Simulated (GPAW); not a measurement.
# B2Ru (Pmmn) in GPAW: single point with PBEsol

Aim: the single point of B2Ru with PBEsol.

Program: GPAW 26.7.0. These are calculated values, not measurements. Logs are shortened: lines on timing, memory, paths and dates and some standing lists are left out, and cuts for length are marked. The log counts tension as positive stress, the text compression.

## (1) The structure

Symmetry: Pmmn, No. 59, orthorhombic system. The conventional cell has a = 2.865 Å, b = 4.645 Å, c = 4.045 Å, α = 90.00°, β = 90.00°, γ = 90.00°. Ru (site symmetry mm2) is surrounded by 8 B at 2.16 to 2.25 Å. Around B (site symmetry m) lie 3 B at 1.77 to 1.90 Å.

## (2) Single point, PBEsol

Contents of run.py:

```python
from ase import Atoms
from ase.dft.bandgap import bandgap
from ase.io import write
from ase.units import GPa
from gpaw import GPAW, PW, setup_paths

setup_paths.insert(0, '.')

atoms = Atoms(['Ru', 'Ru', 'B', 'B', 'B', 'B'],
              cell=[[2.865, 0.0, 0.0],
                    [0.0, 4.645, 0.0],
                    [0.0, 0.0, 4.045]],
              scaled_positions=[[0.5, 0.5, 0.1508],
                                [0.0, 0.0, 0.8492],
                                [0.5, 0.691, 0.639],
                                [0.5, 0.309, 0.639],
                                [0.0, 0.191, 0.361],
                                [0.0, 0.809, 0.361]],
              pbc=True)

calc = GPAW(mode=PW(600),
            xc='PBEsol',
            kpts={'size': (8, 5, 5), 'gamma': True},
            occupations={'name': 'fermi-dirac', 'width': 0.05},
            nbands=41,
            maxiter=120,
            txt='gpaw.txt')
atoms.calc = calc
energy = atoms.get_potential_energy()
forces = atoms.get_forces()
stress = atoms.get_stress()
calc.write('gs.gpw')
write('result.traj', atoms)
print(f'Energy: {energy:.6f} eV')
print('Forces (eV/A):')
print(forces.round(4))
print('Stress (GPa):', (stress / GPa).round(3))
print('Fermi level:', round(calc.get_fermi_level(), 4), 'eV')
print(f'Gap: {bandgap(calc)[0]:.4f} eV, direct: {bandgap(calc, direct=True)[0]:.4f} eV')
```

Potentials or basis: PAW data sets generated in the run's folder for this functional, pw.

Run with:

```console
$ gpaw-setup -f PBEsol B Ru
$ OMP_NUM_THREADS=1 python run.py
```

gpaw.txt:

```text
__  _  _
 | _ |_)|_||  |
 |__||  | ||/\| - 26.7.0

Input parameters:
  mode=PW(ecut=600.0),
  kpts=MonkhorstPack(size=(8, 5, 5), gamma=True),
  maxiter=120,
  nbands=41,
  occupations=Occupations(name='fermi-dirac', width=0.05),
  xc=XC(name='PBEsol')

Diagonalizing LCAO Hamiltonian
Converting LCAO to pw mode
    .------.
   /|      |
  / |      |
 *  |  B   |
 RuB|B     |
 |  .------.
 |B/  Ru  /
 |/      /
 *------*

Atoms  # Å, Bohr magnetons
|   | symbol |        x |        y |        z |    initial magnetic moments |
|---|--------|----------|----------|----------|-----------------------------|
| 0 |     Ru | 1.432500 | 2.322500 | 0.609986 | ( 0.0000,  0.0000,  0.0000) |
| 1 |     Ru | 0.000000 | 0.000000 | 3.435014 | ( 0.0000,  0.0000,  0.0000) |
| 2 |      B | 1.432500 | 3.209695 | 2.584755 | ( 0.0000,  0.0000,  0.0000) |
| 3 |      B | 1.432500 | 1.435305 | 2.584755 | ( 0.0000,  0.0000,  0.0000) |
| 4 |      B | 0.000000 | 0.887195 | 1.460245 | ( 0.0000,  0.0000,  0.0000) |
| 5 |      B | 0.000000 | 3.757805 | 1.460245 | ( 0.0000,  0.0000,  0.0000) |

Unit cell  # Å
| periodic |        x |        y |        z |  lengths |    angles |
|----------|----------|----------|----------|----------|-----------|
|      yes | 2.865000 | 0.000000 | 0.000000 | 2.865000 | 90.000000 |
|      yes | 0.000000 | 4.645000 | 0.000000 | 4.645000 | 90.000000 |
|      yes | 0.000000 | 0.000000 | 4.045000 | 4.045000 | 90.000000 |

Number of symmetries: 4
Symmetry operations  # r_c * U_cc + t_c -> r_c
|   | kind |            matrix            |
|---|------|------------------------------|
| 0 |  E   |  1, 0, 0,  0, 1, 0,  0, 0, 1 |
| 1 |  σ   |  1, 0, 0,  0,-1, 0,  0, 0, 1 |
| 2 |  σ   | -1, 0, 0,  0, 1, 0,  0, 0, 1 |
| 3 |  C2  | -1, 0, 0,  0,-1, 0,  0, 0, 1 |

BZ-sampling:
  Number of BZ points: 200
  Number of IBZ points: 45

  Monkhorst-Pack size: [8, 5, 5]
  Monkhorst-Pack shift: [0.0625, 0.0, 0.0]

K-points  # in reciprocal-cell coordinates
|     |                                coordinates |     weight |
|-----|--------------------------------------------|------------|
|   0 | (  0.00000000,   0.00000000,   0.00000000) | 0.00500000 |
|   1 | (  0.00000000,   0.00000000,   0.20000000) | 0.01000000 |
|   2 | (  0.00000000,   0.00000000,   0.40000000) | 0.01000000 |
|   3 | (  0.00000000,   0.20000000,   0.00000000) | 0.01000000 |
|   4 | (  0.00000000,   0.20000000,   0.20000000) | 0.02000000 |
|   5 | (  0.00000000,   0.20000000,   0.40000000) | 0.02000000 |
|   6 | (  0.00000000,   0.40000000,   0.00000000) | 0.01000000 |
|   7 | (  0.00000000,   0.40000000,   0.20000000) | 0.02000000 |
|   8 | (  0.00000000,   0.40000000,   0.40000000) | 0.02000000 |
|   9 | (  0.12500000,   0.00000000,   0.00000000) | 0.01000000 |
| ... |                                            |            |
|  44 | (  0.50000000,   0.40000000,   0.40000000) | 0.02000000 |

Plane wave coefficients: 1813
Cutoff: 600.0 eV

Spin-components: 1 (collinear spins)
Bands:           41
Projectors:      32
Spin-degeneracy: 2
Datatype:        complex128

Parallelization:
  kpt:    1
  domain: 1
  band:   1

Density:
  Valence electrons: 44.0
  Components: 1
  Grid points: [18 27 24]
  Charge: 0.0  # |e|

Potential:
  Grid points: [18 27 24]

species:
  Ru:
    name:    Ruthenium
    Z:       44.0
    valence: 16
    core:    28
    charge:  0.0  # [|e|]
    compensation charges:
      type: gauss
      rc: 0.39  # [Å]
      lmax: 2
    cutoffs:
      filter: 2.16  # [Å]
      core: 1.30  # [Å]
    projectors
    | kind |    occ | energy [eV] | rcut [Å] |
    |------|--------|-------------|----------|
    |   4s |  2.000 |     -76.260 |    1.281 |
    |   5s |  1.000 |      -4.265 |    1.281 |
    |   4p |  6.000 |     -46.387 |    1.286 |
    |   5p |  0.000 |      -0.866 |    1.286 |
    |   4d |  7.000 |      -5.218 |    1.254 |
    |    d |        |      21.994 |    1.254 |

    Using partial waves for Ru as LCAO basis

  B:
    name:    Boron
    Z:       5.0
    valence: 3
    core:    2
    charge:  0.0  # [|e|]
    compensation charges:
      type: gauss
      rc: 0.20  # [Å]
      lmax: 2
    cutoffs:
      filter: 1.14  # [Å]
      core: 1.42  # [Å]
    projectors
    | kind |    occ | energy [eV] | rcut [Å] |
    |------|--------|-------------|----------|
    |   2s |  2.000 |      -9.361 |    0.635 |
    |   2p |  1.000 |      -3.555 |    0.635 |
    |    s |        |      17.850 |    0.635 |
    |    p |        |      23.657 |    0.635 |
    |    d |        |       0.000 |    0.635 |

    Using partial waves for B as LCAO basis

Reference energy: -249027.506875  # eV

eigensolver:
  PPCG
  Converge bands: occupied
  niter=2

density mixing:
  MSR1-Mixer
  Pratt-step length: 0.05
  Maximum mixing coefficient: 0.75
  Old densities: 10
  SVD Regularization: 0.005
  Good broyden scale: 1.0
  Trust region scale: 1.0
  Backstep threshold: 4.0
  History deletion threshold: 6.0
  Fourier metric: weight=20.0, sigma=0.015

occupation numbers:
  Fermi-Dirac:
    width: 0.0500  # eV

poisson solver:
  ecut: 4800.0  # eV

xc functional:
  name: PBEsol with 2 nearest neighbor stencil

convergence criteria:
- Maximum [total energy] change in last 3 cyles: 0.0005 eV / valence electron
- Maximum integral of absolute [dens]ity change: 0.0001 electrons / valence electron
- Maximum integral of absolute [eigenst]ate change: 4e-08 eV^2 / valence electron
maximum number of iterations: 120

SCF iterations
|iter     | |      energy | eigst |  dens |
|---------|-|-------------|-------|-------|
|iter:   1| |  -57.659599 | +0.29 |       |
|iter:   2| |  -54.995859 | -1.80 | -0.82 |
|iter:   3| |  -51.158306 | -1.09 | -0.91 |
|iter:   4| |  -51.000590 | -2.58 | -1.52 |
|iter:   5| |  -50.971928 | -3.13 | -1.76 |
|iter:   6| |  -50.975320 | -4.04 | -2.50 |
|iter:   7| |  -50.969960c| -4.49 | -2.42 |
|iter:   8| |  -50.970016c| -5.64 | -3.05 |
|iter:   9| |  -50.970028c| -6.37 | -3.54 |
|iter:  10| |  -50.970030c| -7.62c| -4.24c|

Converged in 10 steps
Energy contributions relative to reference atoms: (reference = -249027.506875)

Energy contributions:
  Kinetic:          18.254211
  Coulomb:         -22.427476
  Zero:             -0.358516
  External:          0.000000
  Xc:              -46.434155
  Entropy:          -0.008188
  Spinorbit:         0.000000
  ----------------------------
  Free energy:     -50.974124
  Extrapolated:    -50.970030

dipole moment: (-18.879495, -16.305069, 0.000024)  # |e|*Ang

Fermi level: 12.072
Eigenvalues  # (at kpt = [0.000, 0.000, 0.000])
| band index |      eig [eV] | occ [0-2] |
|------------|---------------|-----------|
|          0 |       -61.370 |     2.000 |
|        ... |               |           |
|         14 |         7.663 |     2.000 |
|         15 |         8.098 |     2.000 |
|         16 |         8.254 |     2.000 |
|         17 |         8.965 |     2.000 |
|         18 |         9.058 |     2.000 |
|         19 |         9.883 |     2.000 |
[... 8 lines left out ...]
|         28 |        18.110 |     0.000 |
|         29 |        19.632 |     0.000 |
|        ... |               |           |
|         40 |        29.822 |     0.000 |

No gap
No difference between direct/indirect transitions

Forces  # eV/Ang
|        x |        y |        z |
|----------|----------|----------|
|  0.00000 |  0.00000 |  0.28055 |  # Ru   0
|  0.00000 |  0.00000 | -0.28015 |  # Ru   1
|  0.00000 |  0.46856 | -0.10737 |  # B    2
|  0.00000 | -0.46856 | -0.10737 |  # B    3
| -0.00000 |  0.46835 |  0.10715 |  # B    4
|  0.00000 | -0.46835 |  0.10715 |  # B    5

Stress tensor  # eV/Ang^3
|        x |        y |        z |
|----------|----------|----------|
| 0.041162 | 0.000000 | 0.000000 |
| 0.000000 | 0.018195 | 0.000000 |
| 0.000000 | 0.000000 | 0.030245 |

# Writing to gs.gpw (mode='')
```

It took 61 s on 1 thread of Arm Neoverse V2, shared host; peak memory 0.22 GiB.

Results:

* Free energy: -50.9741 eV
* Pressure: -4.8 GPa
* Largest force: 0.481 eV/Å
* Band gap on the k mesh: none (metal or under the smearing width)

Forces on the atoms (eV/Å):
```
Ru   0.000  0.000  0.281
Ru   0.000  0.000 -0.280
B    0.000  0.469 -0.107
B    0.000 -0.469 -0.107
B    0.000  0.468  0.107
B    0.000 -0.468  0.107
```

Caveat: the cutoff is short for stress and forces, so pressures can be off by a GPa or more.
